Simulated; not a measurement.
VO2:

```
V O
1.0
     4.50720    0.00000    0.00000
     0.00000    4.50720    0.00000
     0.00000    0.00000    3.04445
V O
2 4
Direct
  0.50000 0.50000 0.50000
  0.00000 0.00000 0.00000
  0.20036 0.79964 0.50000
  0.79964 0.20036 0.50000
  0.70036 0.70036 0.00000
  0.29964 0.29964 0.00000
```

The cell is a database's computed one.

| Property | Result |
| --- | --- |
| Program | unnamed code |
| Task | relaxation of cell and atoms |
| Functional | BLYP |
| Potentials or basis | built-in PAW |
| Cutoff | 420 eV (not typed: the program's choice for these potentials) |
| k mesh | 6 × 6 × 9 |
| Occupations | fermi-dirac, width 0.05 eV |
| Spin | collinear spin, ferromagnetic start |
| Starting moments | [2.0, 2.0, 0.0, 0.0, 0.0, 0.0] μB |

At the start: volume 10.31 Å³/atom.

**Question.** Where does the relaxation end?

**Answer.** It ends after 9 steps and the volume is 10.23 Å³/atom (-0.8 %); space group P4_2/mnm (No. 136, to 0.05 Å); moment 2.00 μB per cell.

The path:
| step | energy change (eV) | largest force (eV/Å) | volume (Å³) |
| --- | --- | --- | --- |
| 1 | 0.0000 | 0.2007 | 61.85 |
| 2 | -0.1476 | 0.5094 | 61.55 |
| 3 | -0.2022 | 0.1176 | 60.33 |
| 4 | -0.2081 | 0.0185 | 61.67 |
| 5 | -0.2122 | 0.0125 | 61.28 |
| 6 | -0.2121 | 0.0000 | 61.30 |
| 7 | -0.2187 | 0.0002 | 61.30 |
| 8 | -0.2188 | 0.0012 | 61.36 |
| 9 | -0.2194 | 0.0012 | 61.36 |

Final structure:
```yaml
crystal:
  lattice:
    - [4.62345, 0.00000, 0.00000]
    - [0.00000, 4.62345, 0.00000]
    - [0.00000, 0.00000, 2.87029]
  atoms:
    - { symbol: V, position: [0.50000, 0.50000, 0.50000] }
    - { symbol: V, position: [0.00000, 0.00000, 0.00000] }
    - { symbol: O, position: [0.19896, 0.80104, 0.50000] }
    - { symbol: O, position: [0.80104, 0.19896, 0.50000] }
    - { symbol: O, position: [0.69896, 0.69896, 0.00000] }
    - { symbol: O, position: [0.30104, 0.30104, 0.00000] }
```

Caveat: the plane-wave basis is chosen anew once the cell has moved, so the energies of steps on either side of that aren't comparable; the pressure holds a Pulay correction of +1.0 GPa for the finite cutoff; the PAW data sets come from PBE, with cores solved anew for the run's functional, which leaves a small shift of forces and pressure.

Run time: the BLYP cell relaxation behind this (6 atoms in its input) took 33 s of wall time on 2 threads of Intel Xeon Platinum 8581C (Emerald Rapids), with a peak memory of 0.54 GiB. Launch command: `dft run input.yaml --threads 2 --pin off --max-ram 5120MiB --backend cpu --events-out ev --progress --plain --runs-dir out`. The host was shared, and the program was a development build.
